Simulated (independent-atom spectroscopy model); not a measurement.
Cu₂HgGeS₄: microprobe k-ratios

Material: Cu₂HgGeS₄, density 5.53 g/cm³ (from a cell in the Crystallography Open Database). k-ratios are calculated against notional pure-element standards by Monte Carlo with 8000 tracks; absorption is included, secondary fluorescence is not, and H to Be give no line.

Input settings:

```yaml
task: "epma"
elements: ["Cu", "Hg", "Ge", "S"]
counts: [2, 1, 1, 4]
density: 5.53   # g/cm^3
beam_energy: 15.0   # keV
take_off_angle: 40   # deg
```

Beam 15 keV at normal incidence, take-off angle 40°.

| line | mass share (%) | k-ratio | k / mass fraction | escaping fraction | mean depth (nm) |
| --- | --- | --- | --- | --- | --- |
| Cu Kα | 24.0 | 0.250 | 1.04 | 0.98 | 200 |
| Hg Mα | 38.0 | 0.307 | 0.81 | 0.75 | 310 |
| Ge Lα | 13.7 | 0.0822 | 0.60 | 0.43 | 330 |
| S Kα | 24.3 | 0.234 | 0.96 | 0.76 | 310 |

Run: 0.68 s of CPU time on 1 thread of Intel(R) Xeon(R) Processor @ 2.60GHz (shared host), peak memory 0.87 GiB. The time includes the standards where they had not yet been cached.
